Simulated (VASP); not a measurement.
# NiO2 (P-3m1) in VASP: further runs

Aim: see how the results for NiO2 move with the level of theory and the settings. Levels: BLYP, AM05, PW91, r2SCAN. Tasks: band structure.

All numbers are computed with VASP 6.6.1; they aren't measurements. Logs are shortened: lines on timing, memory, paths and dates and some standing lists are left out, and cuts for length are marked.

## 1. The structure

It takes space group P-3m1 (No. 164, trigonal). Conventional cell: a = 2.799 Å, b = 2.799 Å, c = 4.618 Å, α = 90.00°, β = 90.00°, γ = 120.00°. Around Ni (site symmetry -3m) lie 6 O at 1.88 Å. Around O (site symmetry 3m) lie 3 Ni at 1.88 Å.

The cell comes from a database or a generator and needn't be the stable form of this composition.

## 2. Band structure, BLYP, collinear spin, ferromagnetic start

POSCAR

```
NiO2
1.0
    2.7987818650      0.0000000000      0.0000000000
   -1.3993909325      2.4238161948      0.0000000000
    0.0000000000      0.0000000000      4.6182730000
Ni O
1 2
Direct
    0.0000000000      0.0000000000      0.5000000000
    0.3333333333      0.6666666667      0.2939610000
    0.6666666667      0.3333333333      0.7060390000
```

INCAR.step1

```
SYSTEM = NiO2
  PREC = Accurate
  ENCUT = 520
  EDIFF = 1E-6
  ISMEAR = -1
  SIGMA = 0.05
  LREAL = .FALSE.
  LASPH = .TRUE.
  NELM = 100
  ALGO = Fast
  ISIF = 2
  LWAVE = .FALSE.
  LCHARG = .TRUE.
  ISPIN = 2
  MAGMOM = 1 0 0
  LORBIT = 11
  LMAXMIX = 4
  GGA = B5
  ALDAX = 1.0
  AGGAX = 1.0
  AGGAC = 1.0
  ALDAC = 0.0
```

KPOINTS.step1

```
Automatic mesh
0
G
  8 8 5
  0 0 0
```

INCAR.step2

```
SYSTEM = NiO2
  PREC = Accurate
  ENCUT = 520
  EDIFF = 1E-6
  ISMEAR = 0
  SIGMA = 0.05
  LREAL = .FALSE.
  LASPH = .TRUE.
  NELM = 100
  ALGO = Fast
  ISIF = 2
  LWAVE = .FALSE.
  LCHARG = .FALSE.
  ISPIN = 2
  MAGMOM = 1 0 0
  LORBIT = 11
  LMAXMIX = 4
  GGA = B5
  ALDAX = 1.0
  AGGAX = 1.0
  AGGAC = 1.0
  ALDAC = 0.0
  ICHARG = 11
```

KPOINTS.step2

```
path GMKGALHA,LM,KH
10
line-mode
reciprocal
 0.0000000000  0.0000000000  0.0000000000  G
 0.5000000000  0.0000000000  0.0000000000  M

 0.5000000000  0.0000000000  0.0000000000  M
 0.3333333333  0.3333333333  0.0000000000  K

 0.3333333333  0.3333333333  0.0000000000  K
 0.0000000000  0.0000000000  0.0000000000  G

 0.0000000000  0.0000000000  0.0000000000  G
 0.0000000000  0.0000000000  0.5000000000  A

 0.0000000000  0.0000000000  0.5000000000  A
 0.5000000000  0.0000000000  0.5000000000  L

 0.5000000000  0.0000000000  0.5000000000  L
 0.3333333333  0.3333333333  0.5000000000  H

 0.3333333333  0.3333333333  0.5000000000  H
 0.0000000000  0.0000000000  0.5000000000  A

 0.5000000000  0.0000000000  0.5000000000  L
 0.5000000000  0.0000000000  0.0000000000  M

 0.3333333333  0.3333333333  0.0000000000  K
 0.3333333333  0.3333333333  0.5000000000  H
```

Potentials or basis: VASP PAW PBE potentials, release 64 (Ni, O).

Command:

```
$ cat potpaw_PBE.64/Ni/POTCAR potpaw_PBE.64/O/POTCAR > POTCAR
$ cp INCAR.step1 INCAR
$ cp KPOINTS.step1 KPOINTS
$ mpirun -np 1 vasp_std > vasp.out
$ cp INCAR.step2 INCAR
$ cp KPOINTS.step2 KPOINTS
$ mpirun -np 1 vasp_std > vasp.out
```

OUTCAR:

```text
SYSTEM = NiO2
   PREC = Accurate
   ENCUT = 520
   EDIFF = 1E-6
   ISMEAR = 0
   LREAL = .FALSE.
   LASPH = .TRUE.
   NELM = 100
   ISIF = 2
   ISPIN = 2
   LORBIT = 11
   GGA = B5
   ICHARG = 11

 ion  position               nearest neighbor table
   1  0.000  0.000  0.500-   2 1.88   3 1.88   3 1.88   2 1.88   3 1.88   2 1.88
   2  0.333  0.667  0.294-   1 1.88   1 1.88   1 1.88
   3  0.667  0.333  0.706-   1 1.88   1 1.88   1 1.88

  LATTYP: Found a hexagonal cell.
 ALAT       =     2.7987818650
 C/A-ratio  =     1.6501010878

  Lattice vectors:

 A1 = (   2.7987818650,   0.0000000000,   0.0000000000)
 A2 = (  -1.3993909325,   2.4238161948,   0.0000000000)
 A3 = (   0.0000000000,   0.0000000000,   4.6182730000)

Analysis of symmetry for initial positions (statically):
=====================================================================
 Subroutine PRICEL returns:
 Original cell was already a primitive cell.

 Routine SETGRP: Setting up the symmetry group for a
 hexagonal supercell.

 Subroutine GETGRP returns: Found 12 space group operations
 (whereof 12 operations were pure point group operations)
 out of a pool of 24 trial point group operations.

The static configuration has the point symmetry D_3d.

Analysis of symmetry for dynamics (positions and initial velocities):
=====================================================================
 Subroutine PRICEL returns:
 Original cell was already a primitive cell.

 Routine SETGRP: Setting up the symmetry group for a
 hexagonal supercell.

 Subroutine GETGRP returns: Found 12 space group operations
 (whereof 12 operations were pure point group operations)
 out of a pool of 24 trial point group operations.

The dynamic configuration has the point symmetry D_3d.

Analysis of structural, dynamic, and magnetic symmetry:
=====================================================================
 Subroutine PRICEL returns:
 Original cell was already a primitive cell.

 Routine SETGRP: Setting up the symmetry group for a
 hexagonal supercell.

 Subroutine GETGRP returns: Found 12 space group operations
 (whereof 12 operations were pure point group operations)
 out of a pool of 24 trial point group operations.

The overall configuration has the point symmetry D_3d.

 Subroutine INISYM returns: Found 12 space group operations
 (whereof 12 operations are pure point group operations),
 and found     1 'primitive' translations

----------------------------------------------------------------------------------------

                                     Primitive cell

  volume of cell :      31.3291

  direct lattice vectors                    reciprocal lattice vectors
     2.798781865  0.000000000  0.000000000     0.357298299  0.206286269  0.000000000
    -1.399390933  2.423816195  0.000000000     0.000000000  0.412572538  0.000000000
     0.000000000  0.000000000  4.618273000     0.000000000  0.000000000  0.216531158

  length of vectors
     2.798781865  2.798781865  4.618273000     0.412572538  0.412572538  0.216531158

  position of ions in fractional coordinates (direct lattice)
     0.000000000  0.000000000  0.500000000
     0.333333333  0.666666667  0.293961000
     0.666666667  0.333333333  0.706039000

  ion indices of the primitive-cell ions
   primitive index   ion index
                 1           1
                 2           2
                 3           3

----------------------------------------------------------------------------------------

 KPOINTS: path GMKGALHA,LM,KH

Interpolating k-points between supplied coordinates.

 Line segments in fractional coordinates (reciprocal lattice):
    0.000000  0.000000  0.000000  ...  0.500000  0.000000  0.000000
    0.500000  0.000000  0.000000  ...  0.333333  0.333333  0.000000
    0.333333  0.333333  0.000000  ...  0.000000  0.000000  0.000000
    0.000000  0.000000  0.000000  ...  0.000000  0.000000  0.500000
    0.000000  0.000000  0.500000  ...  0.500000  0.000000  0.500000
    0.500000  0.000000  0.500000  ...  0.333333  0.333333  0.500000
    0.333333  0.333333  0.500000  ...  0.000000  0.000000  0.500000
    0.500000  0.000000  0.500000  ...  0.500000  0.000000  0.000000
    0.333333  0.333333  0.000000  ...  0.333333  0.333333  0.500000

 Generated    10 points on each line segment, for a total of     90 k-points:

 Following reciprocal coordinates:
            Coordinates               Weight
  0.000000  0.000000  0.000000      0.011111
  0.055556  0.000000  0.000000      0.011111
  0.111111  0.000000  0.000000      0.011111
  0.166667  0.000000  0.000000      0.011111
  0.222222  0.000000  0.000000      0.011111
  0.277778  0.000000  0.000000      0.011111
[... 16 lines left out ...]
  0.259259  0.259259  0.000000      0.011111
  0.222222  0.222222  0.000000      0.011111
 [... further k-points ...]
   k-points           NKPTS =     90   k-points in BZ     NKDIM =     90   number of bands    NBANDS=     16
   number of dos      NEDOS =    301   number of ions     NIONS =      3
   total plane-waves  NPLWV =  20736
   dimension x,y,z NGX =    24 NGY =   24 NGZ =   36
   dimension x,y,z NGXF=    48 NGYF=   48 NGZF=   72
   ions per type =               1   2
   NGX,Y,Z   is equivalent  to a cutoff of  14.26, 14.26, 12.96 a.u.
   NGXF,Y,Z  is equivalent  to a cutoff of  28.51, 28.51, 25.92 a.u.
 SYSTEM =  NiO2
   PREC   = accura    normal or accurate (medium, high low for compatibility)
   ISTART =      0    job   : 0-new  1-cont  2-samecut
   ICHARG =     11    charge: 1-file 2-atom 10-const
   ISPIN  =      2    spin polarized calculation?
   LNONCOLLINEAR =      F non collinear calculations
   LSORBIT =      F    spin-orbit coupling
   LASPH  =      T    aspherical Exc in radial PAW
   ENCUT  =  520.0 eV  38.22 Ry    6.18 a.u.   5.20  5.20  8.59*2*pi/ulx,y,z
   NELM   =    100;   NELMIN=  2; NELMDL=  0     # of ELM steps
   EDIFF  = 0.1E-05   stopping-criterion for ELM
   LREAL  =      F    real-space projection
   EDIFFG = 0.1E-04   stopping-criterion for IOM
   NSW    =      0    number of steps for IOM
   IBRION =     -1    ionic relax: 0-MD 1-quasi-New 2-CG
   NFREE  =      0    steps in history (QN), initial steepest desc. (CG)
   ISIF   =      2    stress and relaxation
   ISYM   =      2    0-nonsym 1-usesym 2-fastsym
   POTIM  = 0.5000    time-step for ionic-motion
   TEBEG  =    0.0;   TEEND  =   0.0 temperature during run
   PSTRESS=    0.0 pullay stress
   NELECT =      22.0000    total number of electrons
   NUPDOWN=      -1.0000    fix difference up-down
   EMIN   =  10.00;   EMAX   =-10.00  energy-range for DOS
   EFERMI =   0.00;   METHOD = LEGACY
   ISMEAR =     0;   SIGMA  =   0.05  broadening in eV -4-tet -1-fermi 0-gaus
   EFERMI_NEDOS =   21; number of points for ismear=-14 and -15
   IALGO  =     68    algorithm
   IMIX   =      4    mixing-type and parameters
     AMIX     =   0.40;   BMIX     =  1.00
     AMIX_MAG =   1.60;   BMIX_MAG =  1.00
  volume/ion in A,a.u.               =      10.44        70.47
  Fermi-wavevector in a.u.,A,eV,Ry     =   1.455123  2.749783 28.808732  2.117382
  Thomas-Fermi vector in A             =   2.572194
   LORBIT       =     11    0 simple, 1 ext, 2 COOP (PROOUT), +10 PAW based schemes
   GGA     = B5    functional components
   LHFCALC =     F    Hartree Fock is set to
   AEXX    =    0.0000 exact exchange contribution
   IVDW    =     0    specifies the selected vdW correction
   LEPSILON=     F    determine dielectric tensor
   LRPA    =     F    only Hartree local field effects (RPA)
 spin polarized calculation
 RMM-DIIS sequential band-by-band and
 Gauss-broadening in eV      SIGMA  =   0.05
  energy-cutoff  :      520.00
  volume of cell :       31.33
 maximum number of plane-waves:       860
 NGX is ok and might be reduce to    24

 number of electron      22.0000018 magnetization       0.0000011

 Free energy of the ion-electron system (eV)
  ---------------------------------------------------
  ext. energy  EPLUGINS =         0.00000000
  ---------------------------------------------------
  free energy    TOTEN  =       -16.38086005 eV

  energy without entropy =      -16.38086005  energy(sigma->0) =      -16.38086005

 E-fermi :   3.1218     XC(G=0): -10.4285

 val. band max:        2.8846141768   @ k =   0.0741   0.0741   0.5000
 cond. band min:       4.0091807156   @ k =   0.2778   0.0000   0.5000
 fundamental gap:      1.1245665389
 Fermi energy:         3.1217918739

 spin component 1

 k-point     1 :       0.0000    0.0000    0.0000
  band No.  band energies     occupation
      1     -16.4635      1.00000
      2     -14.0874      1.00000
      3      -2.7462      1.00000
      4      -2.4302      1.00000
      5      -2.4302      1.00000
      6       0.7080      1.00000
[... 8 lines left out ...]
     15      14.3799      0.00000
     16      17.9856      0.00000
[... 420 lines left out ...]
  band No.  band energies     occupation
      1     -15.0306      1.00000
      2     -14.2504      1.00000
      3      -2.4410      1.00000
      4      -2.3906      1.00000
      5      -1.4958      1.00000
      6      -0.8957      1.00000
[... 8 lines left out ...]
     15      17.8344      0.00000
     16      18.4753      0.00000

 [... further k-points ...]

 spin component 2

 k-point     1 :       0.0000    0.0000    0.0000
  band No.  band energies     occupation
      1     -16.4635      1.00000
      2     -14.0875      1.00000
      3      -2.7462      1.00000
      4      -2.4302      1.00000
      5      -2.4302      1.00000
      6       0.7080      1.00000
[... 8 lines left out ...]
     15      14.3799      0.00000
     16      17.9856      0.00000
[... 420 lines left out ...]
  band No.  band energies     occupation
      1     -15.0306      1.00000
      2     -14.2504      1.00000
      3      -2.4410      1.00000
      4      -2.3906      1.00000
      5      -1.4959      1.00000
      6      -0.8957      1.00000
[... 8 lines left out ...]
     15      17.8224      0.00000
     16      18.4537      0.00000

 [... further k-points ...]

------------------------ aborting loop because EDIFF is reached ----------------------------------------

  FORCE on cell =-STRESS in cart. coord.  units (eV):
  Direction    XX          YY          ZZ          XY          YZ          ZX
  --------------------------------------------------------------------------------------
  -------------------------------------------------------------------------------------
  Total        2.8322449      2.8322449      1.5875522     -0.0000000      0.0000000     -0.0000000
  in kB      144.8415133    144.8415133     81.1877062     -0.0000000      0.0000000     -0.0000000
  external PRESSURE =     123.6235776 kB  Pullay stress =       0.0000000 kB

 VOLUME and BASIS-vectors are now :
 -----------------------------------------------------------------------------
  energy-cutoff  :      520.00
  volume of cell :       31.33
      direct lattice vectors                 reciprocal lattice vectors
     2.798781865  0.000000000  0.000000000     0.357298299  0.206286269  0.000000000
    -1.399390933  2.423816195  0.000000000     0.000000000  0.412572538  0.000000000
     0.000000000  0.000000000  4.618273000     0.000000000  0.000000000  0.216531158

 POSITION                                       TOTAL-FORCE (eV/Angst)
 -----------------------------------------------------------------------------------
      0.00000      0.00000      2.30914         0.000000      0.000000      0.000000
     -0.00000      1.61588      1.35759        -0.000000      0.000000      0.043873
      1.39939      0.80794      3.26068         0.000000     -0.000000     -0.043873
 -----------------------------------------------------------------------------------
    total drift:                               -0.000000      0.000000      0.000000

  FREE ENERGIE OF THE ION-ELECTRON SYSTEM (eV)
  ---------------------------------------------------
  free  energy   TOTEN  =       -16.3808600517 eV

  energy  without entropy=      -16.3808600517  energy(sigma->0) =      -16.38086005

 total charge

# of ion       s       p       d       tot
------------------------------------------
    1        0.495   0.767   8.232   9.494
    2        1.582   3.338   0.000   4.920
    3        1.582   3.338   0.000   4.920
--------------------------------------------------
tot          3.659   7.442   8.232  19.333

 magnetization (x)

# of ion       s       p       d       tot
------------------------------------------
    1       -0.000   0.000   0.000   0.000
    2       -0.000  -0.000   0.000  -0.000
    3       -0.000  -0.000   0.000  -0.000
--------------------------------------------------
tot         -0.000  -0.000   0.000  -0.000
```

Run time: 65 s. Hardware: 1 thread of Intel Xeon Platinum 8488C (Sapphire Rapids), shared host; peak memory 0.21 GiB.

Results:

- Band gap on the k mesh: 1.05 eV, indirect (least direct gap 1.27 eV)
- Band gap along the path: 1.12 eV, indirect (least direct gap 1.41 eV)
- Net moment: 0.00 μB per cell

Levels at the corners of the path, in eV from the valence-band top:
Spin up:
| point | band 8 | band 9 | band 10 | band 11 | band 12 | band 13 | band 14 | band 15 |
| --- | --- | --- | --- | --- | --- | --- | --- | --- |
| Γ | -0.94 | -0.94 | -0.63 | -0.46 | 2.25 | 2.25 | 7.97 | 11.50 |
| M | -2.03 | -1.83 | -1.69 | -1.05 | 1.61 | 2.21 | 12.84 | 13.55 |
| M | -2.03 | -1.83 | -1.69 | -1.05 | 1.61 | 2.21 | 12.84 | 13.55 |
| K | -2.55 | -1.87 | -0.77 | -0.77 | 1.39 | 1.39 | 14.21 | 15.22 |
| K | -2.55 | -1.87 | -0.77 | -0.77 | 1.39 | 1.39 | 14.22 | 15.22 |
| Γ | -0.94 | -0.94 | -0.63 | -0.46 | 2.25 | 2.25 | 7.97 | 11.50 |
| Γ | -0.94 | -0.94 | -0.63 | -0.46 | 2.25 | 2.25 | 7.97 | 11.50 |
| A | -1.92 | -0.98 | -0.98 | -0.12 | 2.29 | 2.29 | 10.05 | 10.22 |
| A | -1.92 | -0.98 | -0.98 | -0.12 | 2.29 | 2.29 | 10.05 | 10.22 |
| L | -1.83 | -1.72 | -1.42 | -1.14 | 1.62 | 2.12 | 12.10 | 13.09 |
| L | -1.83 | -1.72 | -1.42 | -1.14 | 1.62 | 2.12 | 12.10 | 13.09 |
| H | -2.82 | -1.86 | -0.88 | -0.88 | 1.68 | 1.68 | 13.92 | 14.90 |
| H | -2.82 | -1.86 | -0.88 | -0.88 | 1.68 | 1.68 | 13.92 | 14.90 |
| A | -1.92 | -0.98 | -0.98 | -0.12 | 2.29 | 2.29 | 10.05 | 10.22 |
| L | -1.83 | -1.72 | -1.42 | -1.14 | 1.62 | 2.12 | 12.10 | 13.09 |
| M | -2.03 | -1.83 | -1.69 | -1.05 | 1.61 | 2.21 | 12.84 | 13.55 |
| K | -2.55 | -1.87 | -0.77 | -0.77 | 1.39 | 1.39 | 14.21 | 15.22 |
| H | -2.82 | -1.86 | -0.88 | -0.88 | 1.68 | 1.68 | 13.92 | 14.90 |
Spin down:
```tsv
point	band 9	band 10	band 11	band 12	band 13	band 14
Γ	-0.94	-0.63	-0.46	2.25	2.25	7.97
M	-1.83	-1.69	-1.05	1.61	2.21	12.84
M	-1.83	-1.69	-1.05	1.61	2.21	12.84
K	-1.87	-0.77	-0.77	1.39	1.39	14.21
K	-1.87	-0.77	-0.77	1.39	1.39	14.21
Γ	-0.94	-0.63	-0.46	2.25	2.25	7.97
Γ	-0.94	-0.63	-0.46	2.25	2.25	7.97
A	-0.98	-0.98	-0.12	2.29	2.29	10.05
A	-0.98	-0.98	-0.12	2.29	2.29	10.05
L	-1.72	-1.42	-1.14	1.62	2.12	12.10
L	-1.72	-1.42	-1.14	1.62	2.12	12.10
H	-1.86	-0.88	-0.88	1.68	1.68	13.92
H	-1.86	-0.88	-0.88	1.68	1.68	13.92
A	-0.98	-0.98	-0.12	2.29	2.29	10.05
L	-1.72	-1.42	-1.14	1.62	2.12	12.10
M	-1.83	-1.69	-1.05	1.61	2.21	12.84
K	-1.87	-0.77	-0.77	1.39	1.39	14.21
H	-1.86	-0.88	-0.88	1.68	1.68	13.92
```

Caveat: the log is that of the step along the path at fixed density, whose energy, stress, charges and moments have no meaning; the PAW data sets were made with another functional, which shifts forces and pressure a little.

## 3. Band structure, AM05, collinear spin, ferromagnetic start

POSCAR is that of step 2.

Changes to INCAR.step1 since step 2:

```diff
@@ -17,6 +17,2 @@
   LMAXMIX = 4
-  GGA = B5
-  ALDAX = 1.0
-  AGGAX = 1.0
-  AGGAC = 1.0
-  ALDAC = 0.0
+  GGA = AM
```

KPOINTS.step1 is that of step 2.

Changes to INCAR.step2 since step 2:

```diff
@@ -17,7 +17,3 @@
   LMAXMIX = 4
-  GGA = B5
-  ALDAX = 1.0
-  AGGAX = 1.0
-  AGGAC = 1.0
-  ALDAC = 0.0
+  GGA = AM
   ICHARG = 11
```

KPOINTS.step2 is that of step 2.

Potentials or basis: VASP PAW PBE potentials, release 64 (Ni, O).

Command:

```
$ cat potpaw_PBE.64/Ni/POTCAR potpaw_PBE.64/O/POTCAR > POTCAR
$ cp INCAR.step1 INCAR
$ cp KPOINTS.step1 KPOINTS
$ mpirun -np 1 vasp_std > vasp.out
$ cp INCAR.step2 INCAR
$ cp KPOINTS.step2 KPOINTS
$ mpirun -np 1 vasp_std > vasp.out
```

Run time: 56 s. Hardware: 1 thread of Intel Xeon Platinum 8488C (Sapphire Rapids), shared host; peak memory 0.21 GiB.

The run converged. Its results:

* Band gap on the k mesh: 0.92 eV, indirect (least direct gap 1.15 eV)
* Band gap along the path: 1.00 eV, indirect (least direct gap 1.27 eV)
* Net moment: 0.00 μB per cell

Caveat: the log is that of the step along the path at fixed density, whose energy, stress, charges and moments have no meaning; the PAW data sets were made with another functional, which shifts forces and pressure a little. Expect the measured gap to be larger: semilocal functionals such as AM05 lack the derivative discontinuity.

[end of part 1 of 2]
